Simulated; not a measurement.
# A free layer of InClO

The task, for InClO: strain the sheet in its plane.

Method: DFT PBE+D3(BJ), scalar-relativistic, plane waves, PAW.

3 further runs of the same task are left out: 3 set aside as unsound or not needed.

## 1. The structure to begin with

It takes space group Pmmn (No. 59, orthorhombic). Conventional cell: a = 3.556 Å, b = 4.113 Å, c = 37.286 Å, α = 90.00°, β = 90.00°, γ = 90.00°. Around Cl (site symmetry mm2) lie 2 In at 2.54 Å. In (site symmetry mm2) is surrounded by 4 O at 2.15 to 2.25 Å and 2 Cl at 2.54 Å. O (site symmetry mm2) has 4 In at 2.15 to 2.25 Å as nearest neighbours.

Coordinates:

```cif
data_structure
_symmetry_space_group_name_H-M 'P 1'
_symmetry_Int_Tables_number 1
_cell_length_a 3.5555
_cell_length_b 4.1134
_cell_length_c 37.2855
_cell_angle_alpha 90.000
_cell_angle_beta 90.000
_cell_angle_gamma 90.000
_cell_volume 545.30
loop_
_atom_site_label
_atom_site_type_symbol
_atom_site_fract_x
_atom_site_fract_y
_atom_site_fract_z
_atom_site_occupancy
Cl1 Cl 0.00000 0.50000 0.42401 1
In1 In 0.50000 0.50000 0.47280 1
O1 O 0.50000 0.00000 0.49004 1
O2 O 0.00000 0.50000 0.50996 1
In2 In 0.00000 0.00000 0.52720 1
Cl2 Cl 0.50000 0.00000 0.57599 1
```

This is the layer as relaxed in an earlier run (-14493.8042 eV a cell), gap on the mesh 2.65 eV, ionisation potential 7.69 eV, electron affinity 5.03 eV.

## 2. +2 % Strain along x, y held

Contents of input.yaml:

```yaml
crystal:
  lattice:
    - [3.6266115278, 0.0, 0.0]
    - [0.0, 4.1133697963, 0.0]
    - [0.0, 0.0, 37.2855104553]
  atoms:
    - { symbol: Cl, position: [0.0, 0.5, 0.424012343] }
    - { symbol: In, position: [0.5, 0.5, 0.4728031166] }
    - { symbol: O, position: [0.5, 0.0, 0.4900443296] }
    - { symbol: O, position: [0.0, 0.5, 0.5099556704] }
    - { symbol: In, position: [0.0, 0.0, 0.5271968834] }
    - { symbol: Cl, position: [0.5, 0.0, 0.575987657] }
  periodic: [true, true, false]
basis:
  ecutwfc: 420
kpoints:
  mp_grid: { grid: [6, 6, 1] }
  band_path:
    path:
      - [0, 0, 0]
      - [0.5, 0, 0]
      - [0.5, 0.5, 0]
      - [0, 0.5, 0]
      - [0, 0, 0]
      - [0.5, 0.5, 0]
    npoints: 8
hamiltonian:
  xc: pbe
  dispersion: d3bj
scf:
  occupations: { method: gaussian, width: 0.02 }
output:
  forces: true
  stress: true
  eigenvalues: true
  write_density: true
  write_potential: true
  elf: true
  volumetric_format: npy
relax:
  adjacent_minimum: "off"
  f_tol: 0.01
  max_steps: 40
```

The run is started by

```bash
dft run input.yaml --threads 2 --pin off --max-ram 6144MiB --backend cpu --events-out ev --progress --plain --runs-dir out
```

Output:

```text
Warning: output.stress: scf.convergence.dr2_threshold = 1e-7 eV (the SCF's general default) is looser than the 6e-10 eV advised for a printed stress (1e-10 eV for each atom of the cell: 6). What an SCF threshold leaves in a stress goes as its square root, and in the free energy as the threshold itself, and one threshold admits the most on a small cell: of the crystals measured, under no hybrid functional and no lock of the moments, on runs that ended without the residual-converged pass, on stresses that held no estimate of that error, the worst erred by over 100 MPa in a component at 1e-7 eV an atom and by under 5 at 1e-10. Every solve of this run answers to scf.convergence.dr2_threshold, and the tensor of one is reported: a single SCF on the reported geometry and on this run's grids (its basis.xc_grid and basis.ecutrho_ratio typed), with scf.convergence.dr2_threshold at 6e-10 eV or tighter, prints it and tightens no other solve. Else set scf.convergence.dr2_threshold to 6e-10 eV or tighter. The threshold is an SCF's pass mark: one that does not reach it within its budget of iterations ends unconverged, or closes short of it on a stop that the run arms, and scf.convergence.dr2_threshold's page says what that costs each kind of run
Warning: RAYON_NUM_THREADS=2 ignored (pool sized by the plan → 2); use --threads N
Engine: dft, aarch64-unknown-linux-gnu
Pseudopotentials: kind: paw
Pseudopotential: Cl, paw, valence charge 7, recommended cutoff 420 eV (normal), Cl.paw
Pseudopotential: In, paw, valence charge 13, recommended cutoff 420 eV (normal), In.paw
Pseudopotential: O, paw, valence charge 6, recommended cutoff 420 eV (normal), O.paw
Functional definition: PBE
  parameter kappa = 0.804
  parameter beta = 0.06672455060314922
  exchange = pbe_x(kappa = kappa, mu = beta*pi^2/3)
  correlation = pbe_c(beta = beta)
Crystal: 6 atoms, lattice volume = 556.210 Å³
Basis set: ecut = 420 eV, 10745 PW (Γ), exchange–correlation on 50×60×500 points (8 copies of the dense FFT grid, shifted against one another)
Bands: 32, of which v1, the nominal top of the filled ones, is band 26 counted from 1 (25 counted from 0)
Symmetry: 8 space group operations
Space group: Pmmn (ITA 59), of the structure as read, at distance tolerance 8.2e-5 Å
k-points: 16 of 36
Non-local potential: Cl, projectors of the file, l = 0: 2, l = 1: 2, l = 2: 2
Non-local potential: In, projectors of the file, l = 0: 2, l = 1: 2, l = 2: 2, l = 3: 2
Non-local potential: O, projectors of the file, l = 0: 2, l = 1: 2, l = 2: 1
PAW form: soft (Blöchl's): semilocal exchange-correlation on the pseudo side does not see the compensation charge
PAW one-centre angular grid: Cl, 110 points (default); XC on 64 Gauss nodes
PAW one-centre angular grid: In, 590 points (default); XC on 64 Gauss nodes
PAW one-centre angular grid: O, 110 points (default); XC on 64 Gauss nodes
Initial density: superposition of atomic densities (neutral atoms: chi_scale 0, normalization atom), corrected by the library's trained network
Initial wavefunctions: pseudopotential atomic-orbital guess
Functional: x = pbe(κ = 0.804, μ = 0.2195149727645171), c = pbe(β = 0.06672455060314922)
SCF iter   1: F=—  HF=-14493.780785 eV  |F-HF|=—  |Δ(HF+E_count)|=         —  Δρ=6.65e-4  dr2=2.64e-3  ethr=1.77e-3  ⟨swp⟩=14.4  Hψ=3662  notcnv=0  defer=1
preconditioner: auto → Resta (q_TF=auto, 1.838 Å⁻¹)  ε∞=1.6  [insulator: Δε(μ)=2.532 eV  Ē_g=14.725 eV  σ=0.020 eV  W_gap=1.00  n_scr=60 (ndim 8)  ℏωp=11.4 eV  f_vac=0.771  D(μ)=0.00/eV (n_scr^D=0)  ε∞_Penn≈1.6  vacuum switching on, ρ_ref=1.6e-2 e/Å³]
SCF iter   2: F=—  HF=-14493.781458 eV  |F-HF|=—  |Δ(HF+E_count)|=   6.73e-4  Δρ=3.55e-4  dr2=6.15e-4  ethr=5.08e-6  ⟨swp⟩=3.9  Hψ=1647  notcnv=0  defer=31
SCF iter   3: F=—  HF=-14493.781395 eV  |F-HF|=—  |Δ(HF+E_count)|=   6.27e-5  Δρ=1.97e-4  dr2=1.71e-4  ethr=1.18e-6  ⟨swp⟩=2.4  Hψ=922  notcnv=0  defer=31
SCF iter   4: F=—  HF=-14493.781492 eV  |F-HF|=—  |Δ(HF+E_count)|=   9.67e-5  Δρ=7.77e-5  dr2=2.75e-5  ethr=3.28e-7  ⟨swp⟩=3.2  Hψ=970  notcnv=0  defer=31
iter 5 did not close the SCF: its close was put off for the readings that it lacked (scf_convergence_deferred on its scf_iter line)
SCF iter   5: F=-14493.781556 eV  HF=-14493.781548 eV  |F-HF|=7.75e-6  |Δ(HF+E_count)|=   5.60e-5  Δρ=2.11e-5  dr2=2.11e-6  ethr=5.30e-8  ⟨swp⟩=2.7  Hψ=910  notcnv=0  defer=31
iter 6 did not close the SCF: its close was put off until two iterations running show no level that it waits for move by more than its bar (scf_convergence_deferred on its scf_iter line)
SCF iter   6: F=-14493.781556 eV  HF=-14493.781556 eV  |F-HF|=1.47e-7  |Δ(HF+E_count)|=   8.34e-6  Δρ=5.75e-6  dr2=1.39e-7  ethr=4.05e-9  ⟨swp⟩=24.6  Hψ=6627  notcnv=0
iter 7 did not close the SCF: its close was put off until two iterations running show no level that it waits for move by more than its bar (scf_convergence_deferred on its scf_iter line)
SCF iter   7: F=-14493.781556 eV  HF=-14493.781556 eV  |F-HF|=4.96e-8  |Δ(HF+E_count)|=   1.26e-7  Δρ=1.46e-6  dr2=6.86e-9  ethr=2.68e-10  ⟨swp⟩=15.7  Hψ=5222  notcnv=0
iter 8 did not close the SCF: its close was put off until two iterations running show no level that it waits for move by more than its bar (scf_convergence_deferred on its scf_iter line)
SCF iter   8: F=-14493.781556 eV  HF=-14493.781556 eV  |F-HF|=2.37e-9  |Δ(HF+E_count)|=   4.90e-8  Δρ=2.29e-7  dr2=3.44e-10  ethr=1.32e-11  ⟨swp⟩=11.1  Hψ=4117  notcnv=0
SCF iter   9: F=-14493.781556 eV  HF=-14493.781556 eV  |F-HF|=1.11e-10  |Δ(HF+E_count)|=   2.36e-9  Δρ=5.91e-8  dr2=1.52e-11  ethr=1.00e-12  ⟨swp⟩=8.8  Hψ=3567  notcnv=0
SCF 1 converged in 9 iterations: F = -14493.781556 eV  dr2 = 1.52e-11
relax step   1: F+E_penalty+E_count = -14493.78155645 eV  Δ(F+E_penalty+E_count) = +0.000e0 eV  max|allowed force component| = 1.654e-1 eV/Å  Δτ_max = 0.0000 Å  (9 SCF iters, dr2 threshold 2.50e-6 eV, accepted)
Initial density: handed on by an earlier stage of this run
Initial wavefunctions: those handed on with the density
iter 1 solved again at ethr=1.68e-5 eV; its pass at ethr=3.10e-3 eV (dr2=8.75e-3 eV) is discarded
SCF iter   1: F=—  HF=-14493.787159 eV  |F-HF|=—  |Δ(HF+E_count)|=         —  Δρ=1.17e-3  dr2=9.91e-3  ethr=1.68e-5  ⟨swp⟩=3.1  Hψ=1870  notcnv=0  defer=31
preconditioner: auto → Resta (q_TF=auto, 1.838 Å⁻¹)  ε∞=1.6  [insulator: Δε(μ)=2.595 eV  Ē_g=14.797 eV  σ=0.020 eV  W_gap=1.00  n_scr=60 (ndim 8)  ℏωp=11.4 eV  f_vac=0.773  D(μ)=0.00/eV (n_scr^D=0)  ε∞_Penn≈1.6  vacuum switching on, ρ_ref=1.6e-2 e/Å³]
SCF iter   2: F=—  HF=-14493.785450 eV  |F-HF|=—  |Δ(HF+E_count)|=   1.71e-3  Δρ=6.32e-4  dr2=2.68e-3  ethr=1.68e-5  ⟨swp⟩=4.5  Hψ=1197  notcnv=0  defer=31
SCF iter   3: F=—  HF=-14493.784949 eV  |F-HF|=—  |Δ(HF+E_count)|=   5.01e-4  Δρ=3.38e-4  dr2=4.04e-4  ethr=5.16e-6  ⟨swp⟩=2.7  Hψ=822  notcnv=0  defer=31
SCF iter   4: F=—  HF=-14493.784739 eV  |F-HF|=—  |Δ(HF+E_count)|=   2.10e-4  Δρ=1.25e-4  dr2=5.63e-5  ethr=7.76e-7  ⟨swp⟩=2.9  Hψ=926  notcnv=0  defer=31
iter 5 did not close the SCF: its close was put off until two iterations running show no level that it waits for move by more than its bar (scf_convergence_deferred on its scf_iter line)
SCF iter   5: F=-14493.784736 eV  HF=-14493.784736 eV  |F-HF|=8.43e-7  |Δ(HF+E_count)|=   3.76e-6  Δρ=2.60e-5  dr2=1.55e-6  ethr=3.29e-9  ⟨swp⟩=26.7  Hψ=7194  notcnv=0
iter 6 did not close the SCF: its close was put off until two iterations running show no level that it waits for move by more than its bar (scf_convergence_deferred on its scf_iter line)
SCF iter   6: F=-14493.784737 eV  HF=-14493.784736 eV  |F-HF|=9.93e-8  |Δ(HF+E_count)|=   8.29e-7  Δρ=7.17e-6  dr2=1.45e-7  ethr=2.99e-9  ⟨swp⟩=12.2  Hψ=5112  notcnv=0
SCF iter   7: F=-14493.784737 eV  HF=-14493.784737 eV  |F-HF|=2.55e-9  |Δ(HF+E_count)|=   1.16e-7  Δρ=9.17e-7  dr2=3.70e-9  ethr=2.79e-10  ⟨swp⟩=12.0  Hψ=5047  notcnv=0
SCF 2 converged in 7 iterations: F = -14493.784737 eV  dr2 = 3.70e-9
relax step   2: F+E_penalty+E_count = -14493.78473658 eV  Δ(F+E_penalty+E_count) = -3.180e-3 eV  max|allowed force component| = 1.248e-1 eV/Å  Δτ_max = 0.0468 Å  (7 SCF iters, dr2 threshold 1.71e-6 eV, accepted)
SCF iter   1: F=—  HF=-14493.787325 eV  |F-HF|=—  |Δ(HF+E_count)|=         —  Δρ=4.28e-4  dr2=1.38e-3  ethr=2.79e-5  ⟨swp⟩=4.0  Hψ=1342  notcnv=0  defer=31
preconditioner: auto → Resta (q_TF=auto, 1.838 Å⁻¹)  ε∞=1.6  [insulator: Δε(μ)=2.540 eV  Ē_g=14.736 eV  σ=0.020 eV  W_gap=1.00  n_scr=60 (ndim 8)  ℏωp=11.4 eV  f_vac=0.771  D(μ)=0.00/eV (n_scr^D=0)  ε∞_Penn≈1.6  vacuum switching on, ρ_ref=1.6e-2 e/Å³]
SCF iter   2: F=—  HF=-14493.787085 eV  |F-HF|=—  |Δ(HF+E_count)|=   2.40e-4  Δρ=2.45e-4  dr2=4.02e-4  ethr=2.66e-6  ⟨swp⟩=3.7  Hψ=1240  notcnv=0  defer=31
SCF iter   3: F=—  HF=-14493.786856 eV  |F-HF|=—  |Δ(HF+E_count)|=   2.29e-4  Δρ=1.26e-4  dr2=5.41e-5  ethr=7.73e-7  ⟨swp⟩=2.5  Hψ=828  notcnv=0  defer=31
SCF iter   4: F=—  HF=-14493.786851 eV  |F-HF|=—  |Δ(HF+E_count)|=   4.93e-6  Δρ=4.69e-5  dr2=8.10e-6  ethr=1.04e-7  ⟨swp⟩=2.9  Hψ=891  notcnv=0  defer=31
SCF iter   5: F=-14493.786851 eV  HF=-14493.786851 eV  |F-HF|=1.22e-7  |Δ(HF+E_count)|=   5.98e-7  Δρ=9.46e-6  dr2=2.05e-7  ethr=1.87e-9  ⟨swp⟩=23.4  Hψ=6636  notcnv=0
SCF 3 converged in 5 iterations: F = -14493.786851 eV  dr2 = 2.05e-7
relax step   3: F+E_penalty+E_count = -14493.78685094 eV  Δ(F+E_penalty+E_count) = -2.114e-3 eV  max|allowed force component| = 1.861e-2 eV/Å  Δτ_max = 0.0183 Å  (5 SCF iters, dr2 threshold 9.73e-7 eV, accepted)
SCF iter   1: F=—  HF=-14493.787130 eV  |F-HF|=—  |Δ(HF+E_count)|=         —  Δρ=1.48e-4  dr2=1.33e-4  ethr=1.48e-6  ⟨swp⟩=2.0  Hψ=1249  notcnv=0  defer=31
preconditioner: auto → Resta (q_TF=auto, 1.838 Å⁻¹)  ε∞=1.6  [insulator: Δε(μ)=2.545 eV  Ē_g=14.744 eV  σ=0.020 eV  W_gap=1.00  n_scr=60 (ndim 8)  ℏωp=11.4 eV  f_vac=0.771  D(μ)=0.00/eV (n_scr^D=0)  ε∞_Penn≈1.6  vacuum switching on, ρ_ref=1.6e-2 e/Å³]
SCF iter   2: F=—  HF=-14493.787086 eV  |F-HF|=—  |Δ(HF+E_count)|=   4.40e-5  Δρ=7.01e-5  dr2=2.08e-5  ethr=2.55e-7  ⟨swp⟩=3.1  Hψ=1104  notcnv=0  defer=31
SCF iter   3: F=—  HF=-14493.786926 eV  |F-HF|=—  |Δ(HF+E_count)|=   1.61e-4  Δρ=3.28e-5  dr2=9.20e-6  ethr=3.99e-8  ⟨swp⟩=2.9  Hψ=975  notcnv=0  defer=31
SCF iter   4: F=—  HF=-14493.786924 eV  |F-HF|=—  |Δ(HF+E_count)|=   1.78e-6  Δρ=1.28e-5  dr2=6.75e-7  ethr=1.77e-8  ⟨swp⟩=3.1  Hψ=904  notcnv=0  defer=31
SCF iter   5: F=-14493.786924 eV  HF=-14493.786924 eV  |F-HF|=1.82e-12  |Δ(HF+E_count)|=   4.16e-8  Δρ=3.30e-6  dr2=3.92e-8  ethr=1.92e-10  ⟨swp⟩=19.6  Hψ=6004  notcnv=0
SCF 4 converged in 5 iterations: F = -14493.786924 eV  dr2 = 3.92e-8
relax step   4: F+E_penalty+E_count = -14493.78692396 eV  Δ(F+E_penalty+E_count) = -7.302e-5 eV  max|allowed force component| = 5.174e-3 eV/Å  Δτ_max = 0.0042 Å  (5 SCF iters, accepted)
NSCF: frozen V_eff on 41 k-points
WARN: The output density's exchange-correlation potential varies sharply where the density is thin. Do not read a vacuum level from v_tot or v_xc, or from such a field of the output density. On a cell that repeats whose density bears no net charge and no dipole along the vacuum's axis use v_es (v_loc + v_h of the components); under efield.dipole_correction with no amplitude use v_es + v_field, which holds any external_charges[].barrier, or the levels of the report's work_function block, which leave it out; under a non-zero efield.amplitude the vacuum is tilted and has no level; on a cell that repeats and bears such a dipole with no correction it is tilted too, and efield.dipole_correction with no amplitude gives each side of its ramp a level where efield: is served; in a cell that repeats whose density bears a net charge (total_charge, or a fill off its count) it is curved and has none; of a slab under crystal.periodic whose density bears no net charge use v_es, which has a level on each side, short of where the two are joined; of another it falls or rises all the way out and has none; of a slab beside external_charges read slab_vacuum_level instead, which it has where they leave it neutral. The grid or the basis barely resolves most such structure, and the values can differ between equally converged runs; as a rule a tighter scf.convergence.dr2_threshold does not remove it. Where the density itself ripples (under the LDA too) a higher basis.ecutwfc lessens it. The files hold the spikes' plane waves up to the density's cutoff. Files: v_tot_of_output_density and the like, and their columns of v_z.tsv (output.write_potential); v_xc_of_output_density and the like, and their columns of v_comp_z.tsv (output.write_potential_components). Measured: with its Gaussian average of σ = 0.25 Å subtracted twice, the exchange-correlation potential is over 0.1 eV at 39 of the grid points where the equally averaged density (valence and model cores) is under 1e-3 e/Å³, and 0.503 eV at the most among them, at an averaged density of 9.8e-4 e/Å³. The input density's (outcome.potential() and, of a run that writes arrays, v_tot and v_xc) is over 0.1 eV, so measured, at 41 points of its own thin density, 0.499 eV at the most. See output.write_potential in the manual, Limitations
SCF converged after 5 iterations
Free energy (F): -14493.786924 eV
Harris-Foulkes:  -14493.786924 eV  (|F-HF|=1.82e-12)
Internal energy: -14493.786924 eV  (E = F + TS)
E sigma→0 (E₀):  -14493.786924 eV
Fermi energy:    -6.438340 eV
--- Per-component energies (eV) ---
  E_band       = -811.524318
  E_kinetic    = 1159.291033
  E_local      = -124855.939698  (includes V_loc(G=0)·N_el)
  E_nonlocal   = 894.827382
  E_hartree    = 61652.139850
  E_xc         = -787.774946
  E_vxc        = -625.592200  (∫ρ·V_xc dr)
  E_paw        = -9955.483187  (= ΣΔE_a)
  E_vpaw       = -688.379720  (= ΣTr[D̂ρ^β])
  E_aug_tail   = 0.005040  (compensation charges beyond the density's cutoff)
  E_ewald      = 57400.084048
  E_disp       = -0.936447  (pairwise vdW)
  E_smearing   = -0.000000  (= −TS)
  E_closure    = -0.000000  (closes the sum)
  Σ components = -14493.786924   (vs F -14493.786924, Δ=0.00e0)
--- Forces (eV/Å), atoms counted from 1 ---
  atom   1  Cl    -0.00000000     0.00000000     0.00176559
  atom   2  In     0.00000000    -0.00000000    -0.00423268
  atom   3  O      0.00000000    -0.00000000    -0.00517360
  atom   4  O     -0.00000000     0.00000000     0.00517360
  atom   5  In    -0.00000000     0.00000000     0.00423268
  atom   6  Cl     0.00000000    -0.00000000    -0.00176559
  max |Σ_I F_I| component: 4.34e-19 eV/Å
--- 2D stress c σ (N/m, compression-positive) ---
       -1.843176       0.000000       0.000000
        0.000000      -0.593563       0.000000
        0.000000       0.000000       0.000000
  P = ½ c Tr σ = -1.2184 N/m
--- Band table (eV; the first three rows and the last of 16) ---
  k-point 0: bands = ["-24.9162", "-24.1877", "-21.3944", "-21.3066", "-20.2965", "-20.2736", "-20.2214", "-20.1101", "-20.1022", "-20.0230", "-19.9842", "-19.8842", "-19.7403", "-18.7408", "-11.7931", "-11.2968", "-10.3175", "-10.2335", "-9.0798", "-8.7312", "-8.6012", "-8.5086", "-8.3568", "-8.3027", "-8.2970", "-7.9593", "-5.1650", "-3.1536", "-1.3112 (-1.3112°)", "-0.9838 (-0.9839°)", "-0.1594", "-0.1555"]
  k-point 1: bands = ["-24.8123", "-24.1673", "-21.3794", "-21.2954", "-20.2947", "-20.2626", "-20.2023", "-20.1505", "-20.1191", "-19.9937", "-19.9906", "-19.8912", "-19.7466", "-18.9332", "-12.1395", "-10.8039", "-10.7880", "-10.0919", "-9.4167", "-8.7564", "-8.7025", "-8.6006", "-8.3605", "-8.2844", "-8.0868", "-8.0153", "-4.6056", "-2.9878", "-1.0626 (-1.0626°)", "-0.8750 (-0.8750°)", "-0.0067", "0.0196"]
  k-point 2: bands = ["-24.5551", "-24.1647", "-21.3422", "-21.2828", "-20.2855", "-20.2123", "-20.1886", "-20.1662", "-20.1290", "-19.9730", "-19.9564", "-19.9078", "-19.8202", "-19.3686", "-12.3793", "-11.6963", "-10.0868", "-9.7179", "-9.4290", "-9.0004", "-8.9965", "-8.8994", "-8.4117", "-8.2541", "-8.1336", "-8.0540", "-3.4880", "-2.7461", "-1.2193", "-0.2886 (-0.2886°)", "0.4776", "0.5806"]
  k-point 15: bands = ["-24.2333", "-24.2333", "-21.3337", "-21.3337", "-20.1776", "-20.1776", "-20.1229", "-20.1229", "-19.9636", "-19.9636", "-19.8661", "-19.8661", "-19.2630", "-19.2630", "-13.0298", "-13.0298", "-10.5811", "-10.5811", "-10.2802", "-10.2802", "-8.8427", "-8.8427", "-8.3403", "-8.3403", "-7.7118", "-7.7118", "-2.4670", "-2.4670", "-0.9674", "-0.9674", "1.2527", "1.2527"]
  ° read free of the cell's end (the report's vacuum.weakly_bound_levels)
--- Relaxed structure (4 steps of the walk, 4 accepted, 0 SCFs on fresh bases) ---
  F+E_penalty+E_count = -14493.78692396 eV   max|allowed force component| = 5.174e-3 eV/Å
  cell:  # Å, volume = 556.2101 Å³
    - [3.6266115278, 0.0, 0.0]
    - [0.0, 4.1133697963, 0.0]
    - [0.0, 0.0, 37.2855104553]
  atoms:
    - { symbol: Cl, position: [-4.14182529224586e-19, 0.5000000000000001, 0.4247380686720382] }
    - { symbol: In, position: [0.5, 0.5000000000000001, 0.4730447441889913] }
    - { symbol: O, position: [0.5, 5.6697571760487696e-36, 0.49036630633887074] }
    - { symbol: O, position: [1.8375695554822993e-19, 0.5000000000000001, 0.5096336936611295] }
    - { symbol: In, position: [1.3790049021924374e-19, -3.5115915412947214e-35, 0.526955255811009] }
    - { symbol: Cl, position: [0.5, -3.5115915412947214e-35, 0.575261931327962] }
```

Wall time 2.3 min (2 threads of an Arm CPU, shared host); peak memory 0.88 GiB.

Step by step:

```
step  energy from step 1 (eV/cell)  largest force component (eV/Å)
   1                        0.0000                          0.1654
   2                       -0.0032                          0.1248
   3                       -0.0053                          0.0186
   4                       -0.0054                          0.0052
```

Step 1 is the start.

Along c the cell is not periodic, so the sheet has no images above or below.

This gives gap 2.55 eV; ionisation potential 7.71 eV; electron affinity 5.17 eV.

bands.tsv at the labelled points (eV, zero at the valence-band top; the bands nearest the gap):

```tsv
point	band 23	band 24	band 25	band 26	band 27	band 28	band 29	band 30
Γ	-0.65	-0.59	-0.59	-0.25	2.55	4.56	6.40	6.73
X	-0.52	-0.52	-0.48	-0.48	4.49	4.49	8.19	8.19
S	-0.63	-0.63	0.00	0.00	5.24	5.24	6.74	6.74
Y	-0.63	-0.63	-0.50	-0.50	4.91	4.91	6.87	6.87
Γ	-0.65	-0.59	-0.59	-0.25	2.55	4.56	6.40	6.73
S	-0.63	-0.63	0.00	0.00	5.24	5.24	6.74	6.74
```

Highest filled and lowest empty level along the path:

```
distance (1/Å)  highest filled (eV)  lowest empty (eV)
          0.00                -0.25               2.55
          0.43                -0.50               3.72
          0.87                -0.48               4.49
          1.25                -0.44               4.78
          1.63                 0.00               5.24
          2.06                -0.24               5.44
          2.50                -0.50               4.91
          2.88                -0.29               3.66
          3.26                -0.25               2.55
          3.84                -0.22               4.38
          4.41                 0.00               5.24
```

Density in a lattice plane of the grid's cell (edges 3.63 and 37.29 Å, at 0.000 of the third edge), which holds O and In and Cl.

Ten even steps from '0' (0.00 e/Å³) to '9' (4.84 e/Å³):
```
000000
000000
000000
000000
000000
000000
000000
000100
200100
002920
000000
000000
000000
000000
000000
000000
000000
000000
000000
000000
```
Columns run along the first of these edges and rows up along the second, over one cell in 6 and 20 even steps from the bottom left corner. Atoms in the plane (fractional): O at (0.50, 0.49), In at (0.00, 0.53), Cl at (0.50, 0.58).

ELF in the same plane.

Values, 12 rows by 6 columns:
```
0.00 0.00 0.00 0.00 0.00 0.00
0.00 0.00 0.00 0.00 0.00 0.00
0.00 0.00 0.00 0.00 0.00 0.00
0.00 0.00 0.00 0.00 0.00 0.00
0.03 0.59 0.84 0.61 0.84 0.59
0.20 0.15 0.79 0.69 0.79 0.15
0.01 0.01 0.00 0.00 0.00 0.01
0.00 0.00 0.00 0.00 0.00 0.00
0.00 0.00 0.00 0.00 0.00 0.00
0.00 0.00 0.00 0.00 0.00 0.00
0.00 0.00 0.00 0.00 0.00 0.00
0.00 0.00 0.00 0.00 0.00 0.00
```
Columns run along the first of these edges and rows up along the second, over one cell in 6 and 12 even steps from the bottom left corner. Atoms in the plane (fractional): O at (0.50, 0.49), In at (0.00, 0.53), Cl at (0.50, 0.58).

Both are smooth fields of the valence electrons: close to the nuclei they are not physical.

Outside the cores ELF peaks at 0.91 beside Cl, off the lines to its neighbours, 0.8 Å from Cl; 0.86 in the shell around Cl, 0.8 Å from Cl; 0.83 in the shell around O, 0.7 Å from O.

[end of part 1 of 3]
